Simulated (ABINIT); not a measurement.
# In2Au (Fm-3m) in ABINIT: notebook

The runs below take In2Au through single point, with PBE, PBEsol, r2SCAN.

Program: ABINIT 10.8.3 (patched build). These are calculated values, not measurements. Logs are shortened: lines on timing, memory, paths and dates and some standing lists are left out, and cuts for length are marked. The log counts tension as positive stress, the text compression.

## (1) The crystal as given

It takes space group Fm-3m (No. 225, cubic). The conventional cell has a = 6.502 Å, b = 6.502 Å, c = 6.502 Å, α = 90.00°, β = 90.00°, γ = 90.00°. Around Au (site symmetry m-3m) lie 8 In at 2.82 Å. In (site symmetry -43m) has 4 Au at 2.82 Å as nearest neighbours.

## (2) Single point, PBE

run.abi

```
# Pseudopotentials
pp_dirpath "./"
pseudos "Au.GGA_PBE-JTH.xml, In.GGA_PBE-JTH.xml"

# Structure
acell 8.6882204988 8.6882204988 8.6882204988
rprim
     0.0000000000     0.7071067812     0.7071067812
     0.7071067812     0.0000000000     0.7071067812
     0.7071067812     0.7071067812     0.0000000000
ntypat 2
znucl 79 49
natom 3
typat 1 2 2
xred
     0.0000000000     0.0000000000     0.0000000000
     0.7500000000     0.7500000000     0.7500000000
     0.2500000000     0.2500000000     0.2500000000

# Plane-wave basis
ecut 25.0
pawecutdg 47.0

# k points
kptopt 1
ngkpt 9 9 9
nshiftk 1
shiftk 0.0 0.0 0.0

# Exchange and correlation
ixc 11

# Bands and occupations
nband 23
occopt 3
tsmear 0.05 eV

# SCF cycle
nstep 100
tolvrs 1.0e-9

# Output
iomode 3
prtwf 0
prtden 0
prteig 0
prtebands 0
enunit 2
```

Potentials or basis: JTH PAW PBE v2.0.

The run is started by

```
abinit run.abi > log 2>&1
```

run.abo:

```text
.Version 10.8.3 of ABINIT
 Symmetries : space group Fm -3 m (#225); Bravais cF (face-center cubic)
================================================================================
 Values of the parameters that define the memory need of the present run
     intxc =       0    ionmov =       0      iscf =      17    lmnmax =      18
     lnmax =       6     mgfft =      40  mpssoang =       3    mqgrid =    3001
     natom =       3  nloc_mem =       2    nspden =       1   nspinor =       1
    nsppol =       1      nsym =      48    n1xccc =       1    ntypat =       2
    occopt =       3   xclevel =       2
       mpw =        2785          nfft =       64000          nkpt =          35
 PAW method is used; the additional fine FFT grid is defined by:
   mgfftf=        54    nfftf =    157464
================================================================================
================================================================================

--------------------------------------------------------------------------------
------------- Echo of variables that govern the present computation ------------
--------------------------------------------------------------------------------
 -outvars: echo values of preprocessed input variables --------
            acell      8.6882204988E+00  8.6882204988E+00  8.6882204988E+00 Bohr
              amu      1.96966540E+02  1.14820000E+02
             ecut      2.50000000E+01 Hartree
           enunit           2
              ixc          11
         kptrlatt        9    0    0      0    9    0      0    0    9
          kptrlen      7.81939845E+01
            natom           3
            nband          23
            ngfft          40      40      40
          ngfftdg          54      54      54
             nkpt          35
            nstep         100
             nsym          48
           ntypat           2
           occopt           3
        pawecutdg      4.70000000E+01 Hartree
         pawxcdev           0
           prtden           0
        prtebands           0
           prteig           0
            prtwf           0
            rprim      0.0000000000E+00  7.0710678120E-01  7.0710678120E-01
                       7.0710678120E-01  0.0000000000E+00  7.0710678120E-01
                       7.0710678120E-01  7.0710678120E-01  0.0000000000E+00
          spgroup         225
           tolvrs      1.00000000E-09
           tsmear      1.83746611E-03 Hartree
            typat      1  2  2
           useylm           1
           xangst      0.0000000000E+00  0.0000000000E+00  0.0000000000E+00
                       4.8764999968E+00  4.8764999968E+00  4.8764999968E+00
                       1.6254999989E+00  1.6254999989E+00  1.6254999989E+00
            xcart      0.0000000000E+00  0.0000000000E+00  0.0000000000E+00
                       9.2152494469E+00  9.2152494469E+00  9.2152494469E+00
                       3.0717498156E+00  3.0717498156E+00  3.0717498156E+00
             xred      0.0000000000E+00  0.0000000000E+00  0.0000000000E+00
                       7.5000000000E-01  7.5000000000E-01  7.5000000000E-01
                       2.5000000000E-01  2.5000000000E-01  2.5000000000E-01
            znucl       79.00000   49.00000

================================================================================

 chkinp: Checking input parameters for consistency.

================================================================================
== DATASET  1 ==================================================================

--- !DatasetInfo
iteration_state: {dtset: 1, }
dimensions: {natom: 3, nkpt: 35, mband: 23, nsppol: 1, nspinor: 1, nspden: 1, mpw: 2785, }
cutoff_energies: {ecut:  25.0, pawecutdg:  47.0, }
electrons: {nelect:   3.70000000E+01, charge:   0.00000000E+00, occopt:   3.00000000E+00, tsmear:   1.83746611E-03, }
meta: {optdriver: 0, ionmov: 0, optcell: 0, iscf: 17, paral_kgb: 0, }
...

 Exchange-correlation functional for the present dataset will be:
  GGA: Perdew-Burke-Ernzerhof functional - ixc=11
  J.P.Perdew, K.Burke, M.Ernzerhof, PRL 77, 3865 (1996)

 Real(R)+Recip(G) space primitive vectors, cartesian coordinates (Bohr,Bohr^-1):
 R(1)=  0.0000000  6.1434996  6.1434996  G(1)= -0.0813868  0.0813868  0.0813868
 R(2)=  6.1434996  0.0000000  6.1434996  G(2)=  0.0813868 -0.0813868  0.0813868
 R(3)=  6.1434996  6.1434996  0.0000000  G(3)=  0.0813868  0.0813868 -0.0813868
 Unit cell volume ucvol=  4.6374315E+02 bohr^3
 Angles (23,13,12)=  6.00000000E+01  6.00000000E+01  6.00000000E+01 degrees

 Coarse grid specifications (used for wave-functions):

 getcut: wavevector=  0.0000  0.0000  0.0000  ngfft=  40  40  40
         ecut(hartree)=     25.000   => boxcut(ratio)=   2.04547

 Fine grid specifications (used for densities):

[... 83 lines left out ...]
- [  2.5000E-01,   2.5000E-01,   2.5000E-01, In]
cartesian_forces: # hartree/bohr
- [ -3.65243128E-30,   5.47864691E-30,  -3.65243128E-30, ]
- [ -6.39175473E-30,   5.47864691E-30,  -3.65243128E-30, ]
- [  1.00441860E-29,  -1.09572938E-29,   7.30486255E-30, ]
force_length_stats: {min:   7.52967997E-30, max:   1.65622757E-29, mean:   1.10895252E-29, }
...

 Integrated electronic density in atomic spheres:
 ------------------------------------------------
 Atom  Sphere_radius  Integrated_density
    1        2.50870          9.60925230
    2        2.50645         11.19215115
    3        2.50645         11.19215115

================================================================================

 ----iterations are completed or convergence reached----

 Mean square residual over all n,k,spin=   18.608E-08; max=  71.146E-06
 reduced coordinates (array xred) for    3 atoms
       0.000000000000      0.000000000000      0.000000000000
       0.750000000000      0.750000000000      0.750000000000
       0.250000000000      0.250000000000      0.250000000000
 rms dE/dt=  5.2623E-29; max dE/dt=  3.3658E-29; dE/dt below (all hartree)
    1       0.000000000000      0.000000000000      0.000000000000
    2       0.000000000000      0.000000000000      0.000000000000
    3       0.000000000000     -0.000000000000      0.000000000000

 cartesian coordinates (angstrom) at end:
    1      0.00000000000000     0.00000000000000     0.00000000000000
    2      4.87649999677424     4.87649999677424     4.87649999677424
    3      1.62549999892475     1.62549999892475     1.62549999892475

 cartesian forces (hartree/bohr) at end:
    1     -0.00000000000000     0.00000000000000    -0.00000000000000
    2     -0.00000000000000     0.00000000000000    -0.00000000000000
    3      0.00000000000000    -0.00000000000000     0.00000000000000
 frms,max,avg= 6.7922784E-30 1.0957294E-29   0.000E+00  0.000E+00  0.000E+00 h/b

 cartesian forces (eV/Angstrom) at end:
    1     -0.00000000000000     0.00000000000000    -0.00000000000000
    2     -0.00000000000000     0.00000000000000    -0.00000000000000
    3      0.00000000000000    -0.00000000000000     0.00000000000000
 frms,max,avg= 3.4927300E-28 5.6344670E-28   0.000E+00  0.000E+00  0.000E+00 e/A
 length scales=  8.688220498800  8.688220498800  8.688220498800 bohr
              =  4.597608288146  4.597608288146  4.597608288146 angstroms
 Fermi (or HOMO) energy (hartree) =   0.24223   Average Vxc (hartree)=  -0.38635
 Eigenvalues (hartree) for nkpt=  35  k points:
 kpt#   1, nband= 23, wtk=  0.00137, kpt=  0.0000  0.0000  0.0000 (reduced coord)
  -0.31128   -0.31128   -0.30568   -0.30568   -0.30568   -0.29547   -0.29547   -0.29547
  -0.28811   -0.28811   -0.13088    0.02904    0.02904    0.02904    0.06048    0.06048
   0.25020    0.35101    0.35101    0.35101    0.37597    0.37597    0.37605
      occupation numbers for kpt#   1
   2.00000    2.00000    2.00000    2.00000    2.00000    2.00000    2.00000    2.00000
   2.00000    2.00000    2.00000    2.00000    2.00000    2.00000    2.00000    2.00000
   0.02572    0.00000    0.00000    0.00000    0.00000    0.00000    0.00000
 prteigrs : prtvol=0 or 1, do not print more k-points.

 Fermi (or HOMO) energy (eV) =   6.59135   Average Vxc (eV)= -10.51308
 Eigenvalues (   eV  ) for nkpt=  35  k points:
 kpt#   1, nband= 23, wtk=  0.00137, kpt=  0.0000  0.0000  0.0000 (reduced coord)
  -8.47030   -8.47030   -8.31790   -8.31790   -8.31790   -8.04013   -8.04013   -8.04013
  -7.83986   -7.83986   -3.56150    0.79024    0.79024    0.79024    1.64585    1.64585
   6.80838    9.55135    9.55135    9.55136   10.23079   10.23079   10.23283
 prteigrs : prtvol=0 or 1, do not print more k-points.

--- !EnergyTerms
iteration_state     : {dtset: 1, }
comment             : Components of total free energy in Hartree
kinetic             :  3.67484570192226E+01
hartree             :  4.47231153876646E+01
xc                  : -1.81768244101450E+01
Ewald energy        : -1.19292299092657E+02
psp_core            :  6.90110272913469E+00
local_psp           : -1.26157957941673E+02
PAW spherical_terms :  2.49968063015510E+01
internal            : -1.50257600006902E+02
'-kT*entropy'       : -4.02481473727977E-04
total_energy        : -1.50258002488376E+02
total_energy_eV     : -4.08872854226078E+03
...

--- !EnergyTermsDC
iteration_state     : {dtset: 1, }
comment             : '"Double-counting" decomposition of free energy'
band_energy         : -4.94830948478626E+00
Ewald energy        : -1.19292299092657E+02
psp_core            :  6.90110272913469E+00
xc_dc               : -4.98169820099931E+01
PAW spherical_terms :  1.68988702013018E+01
internal            : -1.50257617657000E+02
'-kT*entropy'       : -4.02481473727977E-04
total_energy_dc     : -1.50258020138474E+02
total_energy_dc_eV  : -4.08872902254441E+03
...

--- !EnergyTermsWithPAWCore
iteration_state     : {dtset: 1, }
comment             : 'Components of total free energy, including PAW core contributions'
Total energy        : -3.07754576899240E+04
Total energy DC     : -3.07754577075741E+04
Total energy (eV)   : -8.37442866097369E+05
Total energy DC (eV): -8.37442866577653E+05
...

 Cartesian components of stress tensor (hartree/bohr^3)
  sigma(1 1)= -1.90404903E-04  sigma(3 2)=  0.00000000E+00
  sigma(2 2)= -1.90404903E-04  sigma(3 1)=  0.00000000E+00
  sigma(3 3)= -1.90404903E-04  sigma(2 1)=  0.00000000E+00

-Cartesian components of stress tensor (GPa)         [Pressure=  5.6019E+00 GPa]
- sigma(1 1)= -5.60190566E+00  sigma(3 2)=  0.00000000E+00
- sigma(2 2)= -5.60190566E+00  sigma(3 1)=  0.00000000E+00
- sigma(3 3)= -5.60190566E+00  sigma(2 1)=  0.00000000E+00

== END DATASET(S) ==============================================================
================================================================================

 -outvars: echo values of variables after computation  --------
            acell      8.6882204988E+00  8.6882204988E+00  8.6882204988E+00 Bohr
           etotal     -1.5025802014E+02
            fcart     -3.6524312753E-30  5.4786469129E-30 -3.6524312753E-30
                      -6.3917547318E-30  5.4786469129E-30 -3.6524312753E-30
                       1.0044186007E-29 -1.0957293826E-29  7.3048625506E-30
            rprim      0.0000000000E+00  7.0710678120E-01  7.0710678120E-01
                       7.0710678120E-01  0.0000000000E+00  7.0710678120E-01
                       7.0710678120E-01  7.0710678120E-01  0.0000000000E+00
           strten     -1.9040490313E-04 -1.9040490313E-04 -1.9040490313E-04
                       0.0000000000E+00  0.0000000000E+00  0.0000000000E+00
           xangst      0.0000000000E+00  0.0000000000E+00  0.0000000000E+00
                       4.8764999968E+00  4.8764999968E+00  4.8764999968E+00
                       1.6254999989E+00  1.6254999989E+00  1.6254999989E+00
             xred      0.0000000000E+00  0.0000000000E+00  0.0000000000E+00
                       7.5000000000E-01  7.5000000000E-01  7.5000000000E-01
                       2.5000000000E-01  2.5000000000E-01  2.5000000000E-01
 Calculation completed.
```

Run time: 2.6 min. Hardware: 1 thread of Arm Neoverse V1, shared host; peak memory 0.19 GiB.

Results:

| Item | Value |
| --- | --- |
| Free energy | -4088.7290 eV |
| Pressure | 5.6 GPa |
| Band gap on the k mesh | none (metal or under the smearing width) |
| Valence electrons inside the program's atomic spheres | Au 9.61; In 11.19 |

## (3) Single point, PBE

Changes to run.abi since step 2:

```diff
@@ -25,3 +25,3 @@
 kptopt 1
-ngkpt 9 9 9
+ngkpt 6 6 6
 nshiftk 1
@@ -47,2 +47,3 @@
 prtebands 0
-enunit 2
+enunit 1
+prtvol 2
```

Potentials or basis: JTH PAW PBE v2.0.

The run is started by

```
abinit run.abi > log 2>&1
```

Wall time 72 s (1 thread of Arm Neoverse V1, shared host); peak memory 0.16 GiB.

Results (log left out):

- Free energy: -4088.7432 eV
- Pressure: 5.8 GPa
- Band gap on the k mesh: none (metal or under the smearing width)
- Valence electrons inside the program's atomic spheres: Au 9.61; In 11.19

Levels at points of the mesh, in eV from the Fermi level:
```
           k point  band 16  band 17  band 18  band 19  band 20  band 21
(0.00, 0.00, 0.00)    -4.77     0.37     3.12     3.12     3.12     3.80
(0.50, 0.00, 0.00)    -4.78    -4.66     0.90     0.90     1.80     2.86
(0.50, 0.50, 0.00)    -4.80    -4.24    -1.87    -1.87    -0.22     2.48
```

The run has no spin-orbit coupling, so splittings on Au are missing.

[end of part 1 of 2]
